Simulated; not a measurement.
Crystal: TiSe2.

```
CELL_PARAMETERS angstrom
3.53600 0.00000 0.00000
-1.76800 3.06227 0.00000
0.00000 0.00000 6.00400
ATOMIC_POSITIONS crystal
Se 0.66667 0.33333 0.74480
Se 0.33333 0.66667 0.25520
Ti 0.00000 0.00000 0.00000
```

- Program: an electronic-structure code
- Task: relaxation of cell and atoms
- Functional: LC-wPBE
- Potentials or basis: built-in PAW
- Cutoff: 420 eV (not typed: the program's choice for these potentials)
- k mesh: 5 × 5 × 3
- Occupations: fermi-dirac, width 0.05 eV
- Spin: no spin polarisation

At the start: volume 21.67 Å³/atom.

Question: Where does the relaxation end?

Answer: It ends after 10 steps and the volume is 23.56 Å³/atom (+8.7 %); space group P-3m1 (No. 164, to 0.05 Å).

Step by step:
```
step  energy change (eV)  largest force (eV/Å)  volume (Å³)
   1              0.0000                0.7124        65.01
   2             -0.0506                0.0214        67.43
   3             -0.0559                0.0225        68.44
   4             -0.0580                0.0051        69.57
   5             -0.0582                0.0012        70.14
   6             -0.0582                0.0005        70.27
   7             -0.0591                0.0002        70.27
   8             -0.0591                0.0000        70.57
   9             -0.0591                0.0006        70.69
  10             -0.0592                0.0006        70.69
```

Final structure:
```
Se Ti
1.0
     3.54922    0.00000    0.00000
    -1.77461    3.07372    0.00000
     0.00000    0.00000    6.47953
Se Ti
2 1
Direct
  0.66667 0.33333 0.77092
  0.33333 0.66667 0.22908
  0.00000 0.00000 0.00000
```

Caveat: the plane-wave basis is chosen anew once the cell has moved, so the energies of steps on either side of that aren't comparable; the PAW data sets come from PBE, with cores solved anew for the run's functional, which leaves a small shift of forces and pressure.

Timing: the LC-wPBE cell relaxation behind this (3 atoms in its input) took 6.3 min on 2 threads of Arm Neoverse V1, with a peak memory of 1.4 GiB. Launch command: `dft run input.yaml --threads 2 --pin off --max-ram 5632MiB --backend cpu --events-out ev --progress --plain --runs-dir out`. The host was shared, so the time is rough. The program was a development build.
